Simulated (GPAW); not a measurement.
# HgSe (F-43m) in GPAW: further runs

Aim: see how the results for HgSe move with the level of theory and the settings. Levels: BLYP+D3(BJ), mBEEF. Tasks: equation of state.

All numbers are computed with GPAW 26.7.0; they aren't measurements. Logs are shortened: lines on timing, memory, paths and dates and some standing lists are left out, and cuts for length are marked. The log counts tension as positive stress, the text compression.

### 1 The structure

The structure is cubic, space group F-43m (No. 216). Conventional cell: a = 6.078 Å, b = 6.078 Å, c = 6.078 Å, α = 90.00°, β = 90.00°, γ = 90.00°. Around Hg (site symmetry -43m) lie 4 Se at 2.63 Å. Se (site symmetry -43m) is surrounded by 4 Hg at 2.63 Å.

### 2 Equation of state, BLYP+D3(BJ)

run.py

```python
from ase.calculators.mixing import SumCalculator
from ase.eos import EquationOfState
from ase.io import Trajectory
from ase.spacegroup import crystal
from ase.units import GPa
from dftd3.ase import DFTD3
from gpaw import GPAW, PW, setup_paths

setup_paths.insert(0, '.')

# Hg 4a
# Se 4c
atoms = crystal(['Hg', 'Se'],
                basis=[[0.0, 0.0, 0.0],
                       [0.25, 0.25, 0.25]],
                spacegroup=216, setting=1,  # F-43m
                cellpar=[6.078, 6.078, 6.078, 90.0, 90.0, 90.0],
                primitive_cell=True)

traj = Trajectory('eos.traj', 'w')
volumes, energies = [], []
for x in [0.94, 0.96, 0.98, 1.0, 1.02, 1.04, 1.06]:
    a = atoms.copy()
    a.set_cell(atoms.cell * x**(1 / 3), scale_atoms=True)
    calc = GPAW(mode=PW(600),
                xc='BLYP',
                kpts={'size': (6, 6, 6), 'gamma': True},
                occupations={'name': 'fermi-dirac', 'width': 0.05},
                nbands=18,
                convergence={'density': 1e-05, 'energy': 1e-05},
                eigensolver='davidson',
                maxiter=150,
                txt=f'eos-{x:.2f}.txt')
    a.calc = SumCalculator([calc, DFTD3(method='blyp', damping='d3bj')])
    energies.append(a.get_potential_energy())
    volumes.append(a.get_volume())
    p = -a.get_stress()[:3].mean() / GPa
    calc.write(f'eos-{x:.2f}.gpw')
    traj.write(a)
    print(f'{x:.2f} {volumes[-1]:10.4f} A^3 {energies[-1]:14.6f} eV {p:9.3f} GPa', flush=True)

v0, e0, B = EquationOfState(volumes, energies, eos='birchmurnaghan').fit()
print(f'V0 = {v0:.4f} A^3, E0 = {e0:.6f} eV, B0 = {B / GPa:.2f} GPa')
```

Potentials or basis: PAW data sets generated in the run's folder for this functional, pw.

Started as:

```console
$ gpaw-setup -f BLYP Hg Se
$ OMP_NUM_THREADS=1 python run.py
```

Log:

```text
__  _  _
 | _ |_)|_||  |
 |__||  | ||/\| - 26.7.0

Input parameters:
  mode=PW(ecut=600.0),
  convergence={'density': 1e-05, 'energy': 1e-05},
  eigensolver=Davidson(niter=2),
  kpts=MonkhorstPack(size=(6, 6, 6), gamma=True),
  maxiter=150,
  nbands=18,
  occupations=Occupations(name='fermi-dirac', width=0.05),
  xc=XC(name='BLYP')

Diagonalizing LCAO Hamiltonian
Converting LCAO to pw mode

           Se

       Hg

Atoms  # Å, Bohr magnetons
|   | symbol |        x |        y |        z |    initial magnetic moments |
|---|--------|----------|----------|----------|-----------------------------|
| 0 |     Hg | 0.000000 | 0.000000 | 0.000000 | ( 0.0000,  0.0000,  0.0000) |
| 1 |     Se | 1.488481 | 1.488481 | 1.488481 | ( 0.0000,  0.0000,  0.0000) |

Unit cell  # Å
| periodic |        x |        y |        z |  lengths |    angles |
|----------|----------|----------|----------|----------|-----------|
|      yes | 0.000000 | 2.976962 | 2.976962 | 4.210060 | 60.000000 |
|      yes | 2.976962 | 0.000000 | 2.976962 | 4.210060 | 60.000000 |
|      yes | 2.976962 | 2.976962 | 0.000000 | 4.210060 | 60.000000 |

Number of symmetries: 24
Symmetry operations  # r_c * U_cc + t_c -> r_c
|    | kind |            matrix            |
|----|------|------------------------------|
|  0 |  E   |  1, 0, 0,  0, 1, 0,  0, 0, 1 |
|  1 |  σ   |  1, 0, 0,  0, 0, 1,  0, 1, 0 |
|  2 |  σ   |  1, 0,-1,  0, 1,-1,  0, 0,-1 |
|  3 |  C3  |  1, 0,-1,  0, 0,-1,  0, 1,-1 |
|  4 |  C3  |  1,-1, 0,  0,-1, 1,  0,-1, 0 |
|  5 |  σ   |  1,-1, 0,  0,-1, 0,  0,-1, 1 |
|  6 |  σ   |  0, 1, 0,  1, 0, 0,  0, 0, 1 |
|  7 |  C3  |  0, 1, 0,  0, 0, 1,  1, 0, 0 |
|  8 |  C2  |  0, 1,-1,  1, 0,-1,  0, 0,-1 |
|  9 |  S4  |  0, 1,-1,  0, 0,-1,  1, 0,-1 |
| 10 |  C3  |  0, 0, 1,  1, 0, 0,  0, 1, 0 |
| 11 |  σ   |  0, 0, 1,  0, 1, 0,  1, 0, 0 |
| 12 |  S4  |  0, 0,-1,  1, 0,-1,  0, 1,-1 |
| 13 |  C3  |  0, 0,-1,  0, 1,-1,  1, 0,-1 |
| 14 |  S4  |  0,-1, 1,  1,-1, 0,  0,-1, 0 |
| 15 |  C2  |  0,-1, 1,  0,-1, 0,  1,-1, 0 |
| 16 |  C3  |  0,-1, 0,  1,-1, 0,  0,-1, 1 |
| 17 |  S4  |  0,-1, 0,  0,-1, 1,  1,-1, 0 |
| 18 |  S4  | -1, 1, 0, -1, 0, 1, -1, 0, 0 |
| 19 |  C3  | -1, 1, 0, -1, 0, 0, -1, 0, 1 |
| 20 |  C3  | -1, 0, 1, -1, 1, 0, -1, 0, 0 |
| 21 |  S4  | -1, 0, 1, -1, 0, 0, -1, 1, 0 |
| 22 |  σ   | -1, 0, 0, -1, 1, 0, -1, 0, 1 |
| 23 |  C2  | -1, 0, 0, -1, 0, 1, -1, 1, 0 |

BZ-sampling:
  Number of BZ points: 216
  Number of IBZ points: 16

  Monkhorst-Pack size: [6, 6, 6]
  Monkhorst-Pack shift: [0.08333333333333333, 0.08333333333333333, 0.08333333333333333]

K-points  # in reciprocal-cell coordinates
|     |                                coordinates |     weight |
|-----|--------------------------------------------|------------|
|   0 | (  0.00000000,   0.00000000,   0.00000000) | 0.00462963 |
|   1 | (  0.16666667,   0.16666667,   0.00000000) | 0.02777778 |
|   2 | (  0.16666667,   0.16666667,   0.16666667) | 0.03703704 |
|   3 | (  0.33333333,   0.16666667,   0.16666667) | 0.05555556 |
|   4 | (  0.33333333,   0.33333333,  -0.33333333) | 0.05555556 |
|   5 | (  0.33333333,   0.33333333,   0.00000000) | 0.02777778 |
|   6 | (  0.33333333,   0.33333333,   0.16666667) | 0.11111111 |
|   7 | (  0.33333333,   0.33333333,   0.33333333) | 0.03703704 |
|   8 | (  0.50000000,   0.33333333,  -0.33333333) | 0.11111111 |
|   9 | (  0.50000000,   0.33333333,  -0.16666667) | 0.05555556 |
| ... |                                            |            |
|  15 | (  0.50000000,   0.50000000,   0.50000000) | 0.01851852 |

Plane wave coefficients: 1807
Cutoff: 600.0 eV

Spin-components: 1 (collinear spins)
Bands:           18
Projectors:      11
Spin-degeneracy: 2
Datatype:        complex128

Parallelization:
  kpt:    1
  domain: 1
  band:   1

Density:
  Valence electrons: 24.0
  Components: 1
  Grid points: [24 24 24]
  Charge: 0.0  # |e|

Potential:
  Grid points: [24 24 24]

species:
  Hg:
    name:    Mercury
    Z:       80.0
    valence: 18
    core:    62
    charge:  0.0  # [|e|]
    compensation charges:
      type: gauss
      rc: 0.41  # [Å]
      lmax: 2
    cutoffs:
      filter: 2.17  # [Å]
      core: 2.06  # [Å]
    projectors
    | kind |    occ | energy [eV] | rcut [Å] |
    |------|--------|-------------|----------|
    |   6s |  2.000 |      -6.756 |    1.307 |
    |   5p |  6.000 |     -66.439 |    1.291 |
    |   6p |  0.000 |      -1.094 |    1.291 |
    |   5d | 10.000 |      -9.734 |    1.302 |
    |    s |        |      20.455 |    1.307 |
    |    d |        |      17.477 |    1.302 |

    Using partial waves for Hg as LCAO basis

  Se:
    name:    Selenium
    Z:       34.0
    valence: 6
    core:    28
    charge:  0.0  # [|e|]
    compensation charges:
      type: gauss
      rc: 0.27  # [Å]
      lmax: 2
    cutoffs:
      filter: 1.77  # [Å]
      core: 2.67  # [Å]
    projectors
    | kind |    occ | energy [eV] | rcut [Å] |
    |------|--------|-------------|----------|
    |   4s |  2.000 |     -17.183 |    0.847 |
    |   4p |  4.000 |      -6.370 |    1.005 |
    |    s |        |      10.028 |    0.847 |
    |    p |        |      20.842 |    1.005 |
    |    d |        |       0.000 |    0.847 |

    Using partial waves for Se as LCAO basis

Reference energy: -599298.790070  # eV

eigensolver:
  Davidson
  Converge bands: occupied
  niter=2

density mixing:
  MSR1-Mixer
  Pratt-step length: 0.05
  Maximum mixing coefficient: 0.75
  Old densities: 10
  SVD Regularization: 0.005
  Good broyden scale: 1.0
  Trust region scale: 1.0
  Backstep threshold: 4.0
  History deletion threshold: 6.0
  Fourier metric: weight=20.0, sigma=0.015

occupation numbers:
  Fermi-Dirac:
    width: 0.0500  # eV

poisson solver:
  ecut: 4800.0  # eV

xc functional:
  name: BLYP with 2 nearest neighbor stencil

convergence criteria:
- Maximum integral of absolute [dens]ity change: 1e-05 electrons / valence electron
- Maximum [total energy] change in last 3 cyles: 1e-05 eV / valence electron
- Maximum integral of absolute [eigenst]ate change: 4e-08 eV^2 / valence electron
maximum number of iterations: 150

SCF iterations
|iter     | |      energy | eigst |  dens |
|---------|-|-------------|-------|-------|
|iter:   1| |   -3.694693 | -0.11 |       |
|iter:   2| |   -3.647061 | -1.20 | -1.35 |
|iter:   3| |   -3.499408 | -1.50 | -1.39 |
|iter:   4| |   -3.495684 | -2.38 | -1.91 |
|iter:   5| |   -3.500545 | -2.98 | -2.26 |
|iter:   6| |   -3.501280 | -3.67 | -2.91 |
|iter:   7| |   -3.501330 | -4.62 | -3.61 |
|iter:   8| |   -3.501335c| -5.46 | -4.23 |
|iter:   9| |   -3.501336c| -6.27 | -4.88 |
|iter:  10| |   -3.501336c| -7.04 | -5.49c|
|iter:  11| |   -3.501336c| -7.76c| -6.12c|

Converged in 11 steps
Energy contributions relative to reference atoms: (reference = -599298.790070)

Energy contributions:
  Kinetic:          49.924198
  Coulomb:         -42.059049
  Zero:             -2.263902
  External:          0.000000
  Xc:               -9.102108
  Entropy:          -0.000948
  Spinorbit:         0.000000
  ----------------------------
  Free energy:      -3.501810
  Extrapolated:     -3.501336

dipole moment: (-24.042860, -24.042860, -24.042860)  # |e|*Ang

Fermi level: 5.698
Eigenvalues  # (at kpt = [0.000, 0.000, 0.000])
| band index |      eig [eV] | occ [0-2] |
|------------|---------------|-----------|
|          0 |       -57.662 |     2.000 |
|        ... |               |           |
|          5 |        -2.024 |     2.000 |
|          6 |        -2.024 |     2.000 |
|          7 |        -1.205 |     2.000 |
|          8 |        -1.205 |     2.000 |
|          9 |         4.841 |     2.000 |
|         10 |         5.662 |     1.346 |
|         11 |         5.662 |     1.346 |
|         12 |         5.662 |     1.346 |
|         13 |        11.131 |     0.000 |
|         14 |        11.131 |     0.000 |
|         15 |        11.131 |     0.000 |
|         16 |        14.581 |     0.000 |
|         17 |        17.444 |     0.000 |

No gap
No difference between direct/indirect transitions

Stress tensor  # eV/Ang^3
|         x |         y |         z |
|-----------|-----------|-----------|
| -0.086311 |  0.000000 |  0.000000 |
|  0.000000 | -0.086311 |  0.000000 |
|  0.000000 |  0.000000 | -0.086311 |

# Writing to eos-0.94.gpw (mode='')
```

Run time: 2.8 min. Hardware: 1 thread of Intel Xeon at 2.50GHz (Skylake/Cascade Lake), shared host; peak memory 0.24 GiB.

What came out:

| Item | Value |
| --- | --- |
| Equilibrium volume | 29.95 Å³/atom (rough: see the caveat) |
| Bulk modulus | 47 GPa (rough) |

Energy against volume, from the lowest point:
| volume (Å³/atom) | energy (meV/atom) |
| --- | --- |
| 26.383 | 79.31 |
| 26.944 | 53.98 |
| 27.505 | 34.11 |
| 28.067 | 19.35 |
| 28.628 | 9.08 |
| 29.189 | 2.76 |
| 29.751 | 0.00 |

Caveat: the minimum lies near or beyond the end of the volumes run. Spin-orbit coupling is left out, which matters for the levels of Hg.

### 3 Equation of state, mBEEF

run.py

```python
import spglib
from ase import Atoms
from ase.eos import EquationOfState
from ase.io import Trajectory, read
from ase.units import GPa
from gpaw import GPAW, PW

atoms = read('HgSe.cif')
cell, positions, numbers = spglib.find_primitive(
    (atoms.cell[:], atoms.get_scaled_positions(), atoms.numbers), symprec=1e-4)
atoms = Atoms(numbers, cell=cell, scaled_positions=positions, pbc=True)

traj = Trajectory('eos.traj', 'w')
volumes, energies = [], []
for x in [0.94, 0.96, 0.98, 1.0, 1.02, 1.04, 1.06]:
    a = atoms.copy()
    a.set_cell(atoms.cell * x**(1 / 3), scale_atoms=True)
    calc = GPAW(mode=PW(600),
                xc='mBEEF',
                kpts={'size': (6, 6, 6), 'gamma': True},
                occupations={'name': 'fermi-dirac', 'width': 0.05},
                nbands=18,
                convergence={'density': 1e-05, 'energy': 1e-05},
                maxiter=150,
                txt=f'eos-{x:.2f}.txt')
    a.calc = calc
    energies.append(a.get_potential_energy(force_consistent=True))
    volumes.append(a.get_volume())
    p = -a.get_stress()[:3].mean() / GPa
    calc.write(f'eos-{x:.2f}.gpw')
    traj.write(a)
    print(f'{x:.2f} {volumes[-1]:10.4f} A^3 {energies[-1]:14.6f} eV {p:9.3f} GPa', flush=True)

v0, e0, B = EquationOfState(volumes, energies, eos='birchmurnaghan').fit()
print(f'V0 = {v0:.4f} A^3, E0 = {e0:.6f} eV, B0 = {B / GPa:.2f} GPa')
```

HgSe.cif

```cif
data_HgSe
_cell_length_a 6.07800000
_cell_length_b 6.07800000
_cell_length_c 6.07800000
_cell_angle_alpha 90.00000000
_cell_angle_beta 90.00000000
_cell_angle_gamma 90.00000000
_space_group_name_H-M_alt 'F-43m'
_space_group_name_Hall 'F -4 2 3'
_space_group_IT_number 216
loop_
_space_group_symop_operation_xyz
'x,y,z'
'y,-x,-z'
'-x,-y,z'
'-y,x,-z'
'x,-y,-z'
'y,x,z'
'-x,y,-z'
'-y,-x,z'
'z,x,y'
'-z,y,-x'
'z,-x,-y'
'-z,-y,x'
'-z,x,-y'
'z,y,x'
'-z,-x,y'
'z,-y,-x'
'y,z,x'
'-x,-z,y'
'-y,z,-x'
'x,-z,-y'
'-y,-z,x'
'x,z,y'
'y,-z,-x'
'-x,z,-y'
'x,y+1/2,z+1/2'
'y,-x+1/2,-z+1/2'
'-x,-y+1/2,z+1/2'
'-y,x+1/2,-z+1/2'
'x,-y+1/2,-z+1/2'
'y,x+1/2,z+1/2'
'-x,y+1/2,-z+1/2'
'-y,-x+1/2,z+1/2'
'z,x+1/2,y+1/2'
'-z,y+1/2,-x+1/2'
'z,-x+1/2,-y+1/2'
'-z,-y+1/2,x+1/2'
'-z,x+1/2,-y+1/2'
'z,y+1/2,x+1/2'
'-z,-x+1/2,y+1/2'
'z,-y+1/2,-x+1/2'
'y,z+1/2,x+1/2'
'-x,-z+1/2,y+1/2'
'-y,z+1/2,-x+1/2'
'x,-z+1/2,-y+1/2'
'-y,-z+1/2,x+1/2'
'x,z+1/2,y+1/2'
'y,-z+1/2,-x+1/2'
'-x,z+1/2,-y+1/2'
'x+1/2,y,z+1/2'
'y+1/2,-x,-z+1/2'
'-x+1/2,-y,z+1/2'
'-y+1/2,x,-z+1/2'
'x+1/2,-y,-z+1/2'
'y+1/2,x,z+1/2'
'-x+1/2,y,-z+1/2'
'-y+1/2,-x,z+1/2'
'z+1/2,x,y+1/2'
'-z+1/2,y,-x+1/2'
'z+1/2,-x,-y+1/2'
'-z+1/2,-y,x+1/2'
'-z+1/2,x,-y+1/2'
'z+1/2,y,x+1/2'
'-z+1/2,-x,y+1/2'
'z+1/2,-y,-x+1/2'
'y+1/2,z,x+1/2'
'-x+1/2,-z,y+1/2'
'-y+1/2,z,-x+1/2'
'x+1/2,-z,-y+1/2'
'-y+1/2,-z,x+1/2'
'x+1/2,z,y+1/2'
'y+1/2,-z,-x+1/2'
'-x+1/2,z,-y+1/2'
'x+1/2,y+1/2,z'
'y+1/2,-x+1/2,-z'
'-x+1/2,-y+1/2,z'
'-y+1/2,x+1/2,-z'
'x+1/2,-y+1/2,-z'
'y+1/2,x+1/2,z'
'-x+1/2,y+1/2,-z'
'-y+1/2,-x+1/2,z'
'z+1/2,x+1/2,y'
'-z+1/2,y+1/2,-x'
'z+1/2,-x+1/2,-y'
'-z+1/2,-y+1/2,x'
'-z+1/2,x+1/2,-y'
'z+1/2,y+1/2,x'
'-z+1/2,-x+1/2,y'
'z+1/2,-y+1/2,-x'
'y+1/2,z+1/2,x'
'-x+1/2,-z+1/2,y'
'-y+1/2,z+1/2,-x'
'x+1/2,-z+1/2,-y'
'-y+1/2,-z+1/2,x'
'x+1/2,z+1/2,y'
'y+1/2,-z+1/2,-x'
'-x+1/2,z+1/2,-y'
loop_
_atom_site_label
_atom_site_type_symbol
_atom_site_symmetry_multiplicity
_atom_site_Wyckoff_symbol
_atom_site_fract_x
_atom_site_fract_y
_atom_site_fract_z
_atom_site_occupancy
Hg1 Hg 4 a 0.0000000000 0.0000000000 0.0000000000 1
Se1 Se 4 c 0.2500000000 0.2500000000 0.2500000000 1
```

Potentials or basis: GPAW PAW data sets (gpaw-data 1.2.1), pw.

Started as:

```console
$ OMP_NUM_THREADS=1 python run.py
```

It took 11 min on 1 thread of Intel Xeon at 2.50GHz (Skylake/Cascade Lake), shared host; peak memory 0.99 GiB.

It converged, with:

| Item | Value |
| --- | --- |
| Equilibrium volume | 29.73 Å³/atom (rough: see the caveat) |
| Bulk modulus | 46 GPa (rough) |

Energy against volume, from the lowest point:
| volume (Å³/atom) | energy (meV/atom) |
| --- | --- |
| 26.383 | 68.62 |
| 26.944 | 45.59 |
| 27.505 | 27.90 |
| 28.067 | 14.97 |
| 28.628 | 6.32 |
| 29.189 | 1.46 |
| 29.751 | 0.00 |

Caveat: the minimum lies near or beyond the end of the volumes run; the PAW data sets were made with another functional, which shifts forces and pressure a little.
